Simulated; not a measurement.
A sound run on MnPt (P4/mmm), parallel moments (DFT, PBE, all-electron LAPW, scalar-relativistic):

```yaml
crystal:
  lattice:
    - [2.83, 0.0, 0.0]
    - [0.0, 2.83, 0.0]
    - [0.0, 0.0, 7.32]
  atoms:
    - { symbol: Mn, position: [0.0, 0.0, 0.0], spin: 4.0 }
    - { symbol: Mn, position: [0.0, 0.0, 0.5], spin: 4.0 }
    - { symbol: Pt, position: [0.5, 0.5, 0.25] }
    - { symbol: Pt, position: [0.5, 0.5, 0.75] }
magnetization:
  spin_polarized: true
kpoints:
  mp_grid: { grid: [11, 11, 4] }
scf:
  occupations: { method: fermi_dirac, width: 0.05 }
  lower_state_search: "off"
hamiltonian:
  xc: pbe
  pseudopotentials: { kind: all_electron, lapw: { basis_error: 0.001 } }
output:
  forces: true
  stress: true
  eigenvalues: true
  populations: true
```

It converged in 15 iterations. Site moments (μB): Mn1 3.77, Mn2 3.77, Pt3 0.35, Pt4 0.35. Cell moment 8.31 μB. Pressure 4.02 GPa.

The input is then changed, output keys apart:

```diff
-  mp_grid: { grid: [11, 11, 4] }
+  mp_grid: { grid: [11, 11, 4], shift: [0.5, 0.5, 0.5] }
-  occupations: { method: fermi_dirac, width: 0.05 }
+  occupations: { method: tetrahedron_uncorrected }
+  dispersion: d3bjatm
```

Question: How does the run end?

Answer: The calculation finished and met its thresholds. Free energy -1064973.8573 eV against -1064972.1589 eV (not comparable, since the functional, the files or the filling changed), cell moment 8.31 μB, pressure -0.11 GPa.
```
Mn: projections on atomic orbitals take those of the free atom 1s2 2s2 2p6 3s2 3p6 3d5 4s2, of charge +0.00 (hamiltonian.pseudopotentials.projection_atoms)
Pt: projections on atomic orbitals take those of the free atom 1s2 2s2 2p6 3s2 3p6 3d10 4s2 4p6 4d10 4f14 5s2 5p6 5d9 6s1, of charge +0.00 (hamiltonian.pseudopotentials.projection_atoms)
LAPW: plane waves up to 8.351 Å⁻¹, error target 1.0e-3 eV per atom; small_component_spin mean_spin; Mn in spheres of 1.315 Å, 15 of its electrons in bands, Dirac shells []; Pt in spheres of 1.397 Å, 42 of its electrons in bands, Dirac shells [] (how accurate: hamiltonian.pseudopotentials.lapw.basis_error, Limitations)
Engine: dft
Pseudopotentials: kind: all_electron
Pseudopotential: Mn, LAPW, valence charge 15, lapw/all_electron/scalar/gaussian/Mn, Koelling and Harmon's equation, gaussian nucleus
Pseudopotential: Pt, LAPW, valence charge 42, lapw/all_electron/scalar/gaussian/Pt, Koelling and Harmon's equation, gaussian nucleus
Functional definition: PBE
  parameter kappa = 0.804
  parameter beta = 0.06672455060314922
  exchange = pbe_x(kappa = kappa, mu = beta*pi^2/3)
  correlation = pbe_c(beta = beta)
[...]
--- Band table (eV; the first three rows and the last of 84) ---
  k-point 0 ↑: bands = ["-280.8454", "-280.8454", "-280.8338", "-280.8338", "-280.8250", "-280.8250", "-280.8250", "-280.8250", "-280.7861", "-280.7861", "-76.1332", "-76.1331", "-58.6424", "-58.6424", "-44.5853", "-44.5853", "-44.5830", "-44.5830", "-44.5829", "-44.5829", "-44.5749", "-44.5748", "-44.5477", "-44.5477", "-44.5477", "-44.5477", "-44.5406", "-44.5406", "-30.3694", "-30.3691", "-30.2 …
  k-point 1 ↑: bands = ["-280.8454", "-280.8454", "-280.8338", "-280.8338", "-280.8250", "-280.8250", "-280.8250", "-280.8250", "-280.7861", "-280.7861", "-76.1332", "-76.1331", "-58.6424", "-58.6424", "-44.5853", "-44.5853", "-44.5830", "-44.5830", "-44.5830", "-44.5830", "-44.5748", "-44.5748", "-44.5477", "-44.5477", "-44.5477", "-44.5477", "-44.5406", "-44.5406", "-30.3693", "-30.3692", "-30.2 …
  k-point 2 ↑: bands = ["-280.8454", "-280.8454", "-280.8338", "-280.8338", "-280.8250", "-280.8250", "-280.8250", "-280.8250", "-280.7861", "-280.7861", "-76.1319", "-76.1318", "-58.6410", "-58.6409", "-44.5852", "-44.5852", "-44.5832", "-44.5832", "-44.5829", "-44.5829", "-44.5748", "-44.5748", "-44.5478", "-44.5478", "-44.5476", "-44.5476", "-44.5406", "-44.5406", "-30.3675", "-30.3653", "-30.3 …
  k-point 41 ↓: bands = ["-280.7974", "-280.7974", "-280.7946", "-280.7946", "-280.7946", "-280.7946", "-280.7893", "-280.7893", "-280.7639", "-280.7639", "-75.8747", "-75.8747", "-54.5623", "-54.5622", "-44.5278", "-44.5277", "-44.5202", "-44.5202", "-44.5202", "-44.5202", "-44.5120", "-44.5120", "-44.5087", "-44.5087", "-44.5006", "-44.5006", "-44.5006", "-44.5006", "-30.1747", "-30.1747", "-30. …
--- Löwdin populations: 4 sites ---
  site symbol       q [e]    m [muB]
     0     Mn     24.5099     3.8859
     1     Mn     24.5099     3.8859
     2     Pt     78.1236     0.3352
     3     Pt     78.1236     0.3352
  spilling = 0.003558 (of n_electrons = 206.000000)
```

Timing: of two timed runs behind this (inputs of 4 atoms), the shorter took 65 s of wall time and the longer 97 s, on 2 threads of Arm Neoverse V2. Launch command: `dft run input.yaml --threads 2 --pin off --max-ram 6144MiB --backend cpu --events-out ev --progress --plain --runs-dir out`. The hosts were shared, so the times are rough. The program was a development build.
